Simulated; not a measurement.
**Stress against strain in La**

```
CELL_PARAMETERS angstrom
3.75000 0.00000 0.00000
-1.87500 3.24760 0.00000
0.00000 0.00000 6.07000
ATOMIC_POSITIONS crystal
La 0.33333 0.66667 0.25000
La 0.66667 0.33333 0.75000
```

Atom numbers follow the list: La1, La2.

The cell comes from COD entry 9008503, which wasn't checked; take it as a given geometry. It differs from other determinations.

Spin–orbit coupling is left out, though it moves levels of the heavy atoms by tenths of an eV or more.

Method: DFT, LDA, all-electron LAPW, scalar-relativistic.

Sampling and basis: a Γ-centred 11×11×6 k mesh, Fermi–Dirac smearing of 0.05 eV, basis error target 0.25 meV/atom, no spin polarisation.

The strain is applied along the Cartesian axes of the cell as listed (γ is the engineering shear, twice εxy = εyz = εzx). Fractional coordinates are held (clamped ions).

σ is the change of stress from the unstrained cell, whose pressure is -3.00 GPa (positive in compression); in σ tension is positive, so slopes are stress–strain coefficients at that pressure. In a metal the k mesh adds noise.

Only quantities that a quadratic follows smoothly over the whole series are listed; rougher ones are left out.

| γ | σxy (GPa) | σyz (GPa) |
| --- | --- | --- |
| -0.0200 | -0.29 | -0.20 |
| 0.0000 | 0.00 | 0.00 |
| 0.0100 | 0.14 | 0.10 |
| 0.0200 | 0.29 | 0.20 |

(1) Fit the series and read off the stiffness at zero strain.

(2) One run, at γ = -0.0100, is withheld. Predict its row.

Answers

(1) Least-squares fits y = p0 + p1 x + p2 x² to the rows give σxy (GPa): p1 = 14.5, p2 = 4.5; σyz (GPa): p1 = 10, p2 = -5.3e-14.

(2) The fits give -0.15, -0.10; the run gave -0.14, -0.10.

Cost: 5 timed runs behind this (inputs of 2 atoms) took 24 to 77 s of wall time each (median 75 s), on one thread of Intel Xeon 6975P-C (Granite Rapids) or Intel Xeon Platinum 8488C (Sapphire Rapids). Launch command: `dft run input.yaml --threads 1 --pin off --max-ram 3072MiB --backend cpu --events-out ev --progress --plain --runs-dir out`. The hosts were shared, so the times are rough. The program was a development build.
